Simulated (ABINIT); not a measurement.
# HfS: single point with PW91

Crystal: HfS.

```
Hf S
1.0
     3.38520    0.00000    0.00000
    -1.69260    2.93167    0.00000
     0.00000    0.00000    3.42924
Hf S
1 1
Cartesian
  0.0000 0.0000 0.0000
  1.6926 0.9772 1.7146
```

The cell comes from a database or a generator and needn't be the stable form of this composition.

```json
{
  "Program": "ABINIT 10.8.3 (patched build)",
  "Task": "single point",
  "Functional": "PW91",
  "Potentials or basis": "JTH PAW PBE v2.0",
  "Cutoff": "653 eV",
  "k mesh": "9 × 9 × 8",
  "Occupations": "fermi-dirac, width 0.05 eV",
  "Spin": "no spin polarisation"
}
```

```json
{"Pressure": "1.8 GPa", "Band gap on the k mesh": "none (metal or under the smearing width)", "Valence electrons inside the program's atomic spheres": "Hf 9.56; S 3.69"}
```

Stress tensor (GPa, compression positive):
```
1.63 0.00 0.00
0.00 1.63 0.00
0.00 0.00 2.16
```

Levels at points of the mesh, in eV from the Fermi level:
```csv
k point,band 6,band 7,band 8,band 9,band 10,band 11,band 12,band 13
"(0.00, 0.00, 0.00)",-4.07,-4.07,-3.88,-3.13,1.53,2.54,2.54,2.91
"(0.00, 0.00, 0.50)",-8.87,-3.64,-3.64,-0.03,-0.03,2.01,2.01,2.16
```

It took 28 s on 1 thread of Arm Neoverse V2, on a shared host, peak memory 0.13 GiB.

Caveat: the PAW data sets were made with another functional, which shifts forces and pressure a little. The run has no spin-orbit coupling, so splittings on Hf are missing.
